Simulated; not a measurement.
Wanted: the native input for a run.

* Task: single point
* Functional: PBE
* Potentials or basis: all-electron LAPW, scalar-relativistic
* Cutoff: 232 eV (chosen from the basis error)
* Basis error allowed: 0.001 eV/atom
* k mesh: 8 × 8 × 8
* Occupations: gaussian, width 0.027 eV
* Spin: collinear spin, ferromagnetic start
* Starting moments: [0.0, 4.0] μB

The system is MnSe.

```
CELL_PARAMETERS angstrom
0.00000 2.73429 2.73429
2.73429 0.00000 2.73429
2.73429 2.73429 0.00000
ATOMIC_POSITIONS crystal
Se 0.50000 0.50000 0.50000
Mn 0.00000 0.00000 0.00000
```

The cell is a database's computed one.

The input as run:

input.yaml

```yaml
crystal:
  lattice:
    - [0.0, 2.7342916492, 2.7342916492]
    - [2.7342916492, 0.0, 2.7342916492]
    - [2.7342916492, 2.7342916492, 0.0]
  atoms:
    - { symbol: Se, position: [0.5, 0.5, 0.5] }
    - { symbol: Mn, position: [0.0, 0.0, 0.0], spin: 4.0 }
kpoints:
  mp_grid: { grid: [8, 8, 8] }
scf:
  occupations: { method: gaussian, width: 0.027 }
hamiltonian:
  xc: pbe
  pseudopotentials: { kind: all_electron, lapw: { basis_error: 0.001 } }
magnetization:
  spin_polarized: true
output:
  forces: true
  stress: true
  eigenvalues: true
```

Potentials or basis: all-electron LAPW, scalar-relativistic.

Command:

```console
$ dft run input.yaml --threads 2 --pin off --max-ram 6144MiB --backend cpu --events-out ev --progress --plain --runs-dir out
```

It gave:

- Pressure: -2.6 GPa
- Band gap on the k mesh: none (metal or under the smearing width)
- Net moment: 4.70 μB per cell
- Absolute moment: 4.70 μB per cell
- Site moments: Se +0.12; Mn +4.42 μB

Caveat: a cell with one magnetic atom can't hold antiferromagnetic order, which such compounds often take; semilocal functionals often make such compounds metallic where correlation or magnetic order opens a gap, which also shifts bond lengths.

Run time: 8.1 s on 2 threads of Arm Neoverse V2 (shared host), peak memory 0.39 GiB.
